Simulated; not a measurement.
The crystal of ZrS (Fm-3m), relaxed at this level, has 17.87 Å³/atom and no gap on the mesh:

```
CELL_PARAMETERS angstrom
0.00000 2.61426 2.61426
2.61426 0.00000 2.61426
2.61426 2.61426 0.00000
ATOMIC_POSITIONS crystal
Zr 0.00000 0.00000 0.00000
S 0.50000 0.50000 0.50000
```

Cells of 16 atoms of this composition were thrown in at random at the volumes given and pushed apart as soft spheres, like charges further apart, which can already order a small cell. Each cell was relaxed without symmetry on coarser meshes and computed once more; the crystal stands on its own mesh of 14×14×14. The calculation used DFT PBE, scalar-relativistic, plane waves, PAW.

Plane waves to 420 eV, a k mesh through Γ of 5×6×5 on the computed 16-atom cell and Gaussian smearing (0.10 eV); no spin polarisation. Other cells take the settings in the table.

Problem. Where do the relaxations end?

Solution. One draw a row:

| start V/V(crystal) | E − E(crystal) (meV/atom) | final V/V(crystal) | gap on mesh (eV) | space group at 0.1 Å | k mesh | P (GPa) | largest force (eV/Å) |
| --- | --- | --- | --- | --- | --- | --- | --- |
| 1.08 | 97 | 1.097 | 0.00 | P1 | 5×5×5 | 0.0 | 0.07 |
| 1.16 | -114 | 1.001 | 0.00 | R3m | 5×6×5 | 0.1 | 0.07 |
| 1.25 | 129 | 1.058 | 0.00 | P1 | 5×5×5 | 0.0 | 0.08 |

Cost: 6 runs of about 56 core-minutes in all (earlier runs that led there not counted), on Intel Xeon Processor @ 2.50GHz (Skylake/Cascade Lake) (shared hosts).